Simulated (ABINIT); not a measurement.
This ABINIT 10.8.3 (patched build) run on HoSe needs a look.

Contents of run.abi:

```
ndtset 2

pp_dirpath "./"
pseudos "Ho.GGA_PBE-dft.xml, Se.GGA_PBE-dft.xml"

acell 3*1.0 Angstrom
rprim
     0.0000000000     2.8400000000     2.8400000000
     2.8400000000     0.0000000000     2.8400000000
     2.8400000000     2.8400000000     0.0000000000
ntypat 2
znucl 67 34
natom 2
typat 1 2
xred
            0.0            0.0            0.0
            1/2            1/2            1/2

ecut 15.4
pawecutdg 30.8
pawxcdev 0

ngkpt 4 4 4
nshiftk 4
shiftk
     0.5000000000     0.5000000000     0.5000000000
     0.5000000000     0.0000000000     0.0000000000
     0.0000000000     0.5000000000     0.0000000000
     0.0000000000     0.0000000000     0.5000000000

ixc 14

nband 31
occopt 3
tsmear 0.05 eV

nsppol 2
spinat
     0.0000000000     0.0000000000     4.0000000000
     0.0000000000     0.0000000000     0.0000000000

usepawu 2
lpawu 3 -1
upawu 6.0 0.0 eV
jpawu 0.9 0.0 eV
dmatpuopt 2

nstep 50

prteig 0
prtebands 0
prtwf 0
prtden 0
prtpot 0

kptopt1 1
tolvrs1 1.0e-11
prtwf1 1
tolwfr1 1.0e-14
nbdbuf1 4
nline1 6

rfphon2 1
rfatpol2 1 4
rfdir2 1 1 1
getwfk2 1
kptopt2 2
nqpt2 1
qpt2 0.0 0.0 0.0
tolvrs2 1.0e-8
```

Potentials or basis: unnamed-code PAW PBE default generated set, frozen core.

Command:

```bash
$ abinit run.abi > log 2>&1
```

run.abo:

```text
.Version 10.8.3 of ABINIT
 DATASET    1 : space group Fm -3 m (#225); Bravais cF (face-center cubic)
================================================================================
 Values of the parameters that define the memory need for DATASET  1.
     intxc =       0    ionmov =       0      iscf =      17    lmnmax =      40
     lnmax =      10     mgfft =      30  mpssoang =       4    mqgrid =    3001
     natom =       2  nloc_mem =       2    nspden =       2   nspinor =       1
    nsppol =       2      nsym =      48    n1xccc =       1    ntypat =       2
    occopt =       3   xclevel =       2
       mpw =         911          nfft =       27000          nkpt =          10
[... 400 lines left out ...]

 chkinp: Checking input parameters for consistency, jdtset=   2.

 chkint_prt: ERROR -
 Context: the value of the variable natom is 2.
  The value of the input variable rfatpol(2) is 4, while it must be
  smaller or equal to 2.
  Action: you should change the input variables rfatpol(2) or natom.

Checking consistency of input data against itself revealed some problem(s).
So, stopping. The details of the problem(s) are given in the error file or the standard output file (= "log" file).
In parallel, the details might not even be printed there. Then, try running in sequential to see the details.

--- !ERROR
message: |
    Checking consistency of input data against itself gave 1 inconsistency.
    The details of the problem can be FOUND ABOVE (or in output or log file).
    In parallel, the details might not even be printed there. Then, try running in sequential to see the details.
...
```

Question: How did it end, and where is the flaw?

Answer: The input was rejected before any iteration. The input holds a flaw that was put in on purpose: atom range past the number of atoms (rfatpol2 = [1, 4]; rfphon2 = 1).

Timing: the revPBE+U phonon run behind this lasted 0.32 s of wall time on one thread of Arm Neoverse V2. The host was shared with other jobs, which can slow a run.
